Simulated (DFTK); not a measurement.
TaRu under changes of volume

One of the cells (16.185 Å³/atom); the others are scaled copies at fixed shape and fractional positions:

```xyz
2
Lattice="3.1870 0.0000 0.0000 0.0000 3.1870 0.0000 0.0000 0.0000 3.1870" Properties=species:S:1:pos:R:3 pbc="T T T"
Ta    1.5935    1.5935    1.5935
Ru    0.0000    0.0000    0.0000
```

| Quantity | Value |
| --- | --- |
| Program | DFTK 0.8.2 |
| Functional | PBE |
| Potentials or basis | dojo.nc.sr.pbe.v0_4_1.standard.upf (PBE) |
| Cutoff | 1143 eV |
| k mesh | 8 × 8 × 8 |
| Occupations | fermi-dirac, width 0.05 eV |
| Spin | no spin polarisation |

```tsv
volume (Å³/atom)	energy over the lowest point (meV/atom)	pressure (GPa)
15.214	32.68	14.3
15.538	?	?
15.861	0.00	2.4
16.185	0.48	-2.7
16.509	10.65	-7.2
16.833	29.48	-11.3
17.156	56.11	-14.9
```

Question: What does the run at 15.538 Å³/atom give?

Answer: Energy over the lowest point 10.32 meV/atom; pressure 8.0 GPa.

Worked out: A Birch-Murnaghan fit of order 3 (a polynomial in V^(-2/3)) to the other rows has its minimum at 16.01 Å³/atom with B0 = V·E''(V) = 251 GPa and B' = 4.3. It gives 10.31 meV/atom at 15.538 Å³/atom, against the run's 10.32, and -dE/dV = 8.0 GPa, against 8.0.

Energies are extrapolated to zero smearing.

Timing: 7 timed runs behind this (PBE single point; inputs of 2 atoms) needed 43 to 49 s of wall time each (median 47 s), on one thread of Intel Xeon Platinum 8375C (Ice Lake). Launch command: `julia --threads=1 run.jl`. The hosts were shared with other jobs.
